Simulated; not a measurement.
The system is TaRu.

```xyz
2
Lattice="1.6541 -2.3416 0.0000 1.6541 2.3416 0.0000 0.0000 0.0000 4.1624" Properties=species:S:1:pos:R:3 pbc="T T T"
Ta    1.6541    0.0000    2.0812
Ru    0.0000    0.0000    0.0000
```

The cell comes from a database or a generator and needn't be the stable form of this composition.

Base run:

```yaml
Program: an electronic-structure code
Functional: PBEsol
Potentials_or_basis: all-electron LAPW, scalar-relativistic
Cutoff: 296 eV (chosen from the basis error)
Basis_error_allowed: 0.001 eV/atom
k_mesh: 10 × 10 × 7
Occupations: fermi-dirac, width 0.05 eV
Spin: no spin polarisation
```

Its results: pressure -8.7 GPa.

The run is repeated on the same cell with these changes: functional from PBEsol to r2SCAN. What comes out?

Pressure -5.1 GPa.

Timing: of two timed runs behind this, the shorter took 26 s of wall time and the longer 83 s, on one thread of AMD EPYC 9R45 (Zen 5) or Intel Xeon Platinum 8259CL (Skylake/Cascade Lake). Shared hosts; development build.
